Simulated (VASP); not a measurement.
# MgSe: convergence, self-consistent run

MgSe, Fm-3m (no. 225), 2 atoms in the cell. RPBE; PAW potentials Se, Mg (PBE set). VASP 6.6.1.

Wanted: energy within 0.2 meV/atom; levels at the zone centre within 0.003 eV.

What the run is for: comparing ways to start.

Levels at the zone centre: counted from the valence top at that point.

POSCAR:
```
MgSe
1.0
    0.0000000000      2.7255000000      2.7255000000
    2.7255000000      0.0000000000      2.7255000000
    2.7255000000      2.7255000000      0.0000000000
Se Mg
1 1
Direct
    0.5000000000      0.5000000000      0.5000000000
    0.0000000000      0.0000000000      0.0000000000
```

## How the run starts

| How the run starts | Energy less reference (meV/atom) | Levels at the zone centre, largest deviation (eV) | Time (s) |
|---|---|---|---|
| from scratch: 12 SCF iterations | 0.00 | 0.0000 | 12 |
| orbitals of a nearby geometry (ISTART 1): 12 + 8 SCF iterations (time of both runs) | 0.00 | 0.0002 | 30 |
| orbitals and density of a nearby geometry: 12 + 9 SCF iterations (time of both runs) | 0.00 | 0.0001 | 27 |
| density of a nearby geometry (ICHARG 1): 12 + 12 SCF iterations (time of both runs) | 0.00 | 0.0000 | 31 |
| orbitals in the old basis (ISTART 2), symmetry off: 12 + 8 SCF iterations (time of both runs) | -0.03 | 0.0000 | 126 |

## Question

For each series: keep the first row unless others stay within half of the tolerance and take at least 30 % less time, and then take the fastest.

## Answer

- How the run starts: from scratch: 12 SCF iterations

The chosen settings are those of the reference run.

Values of the reference run: Levels at the zone centre: 0, 0, 2.744 eV from the valence top at Gamma.

## The input

INCAR:
```
SYSTEM = MgSe
GGA = RP ; ISMEAR = 0
SIGMA = 0.03 ; LWAVE = .False.
LCHARG = .False. ; ISIF = 2
PREC = Accurate ; LASPH = .True.
LREAL = .False. ; ALGO = Normal
EDIFF = 1E-6 ; NELM = 120
GGA_COMPAT = .False. ; ENCUT = 400
EFERMI = MIDGAP
```

KPOINTS:
```
k-points
0
Gamma
  8 8 8
```

Commands:
```
cat potpaw_PBE.64/Se/POTCAR potpaw_PBE.64/Mg/POTCAR > POTCAR
mpirun -np 1 vasp_std > vasp.out
```

The chosen input took VASP 6.6.1 12 s on 1 core (Intel Xeon Platinum 8259CL @ 2.50GHz (Skylake/Cascade Lake)), a shared host.

## An input that fails: restart asked without its files

VASP's message: ERROR: charge density could not be read from file CHGCAR for ICHARG>10.

Changes against the starting input:
```
- NELM = 120
+ NELM = 60
+ ICHARG = 11
```
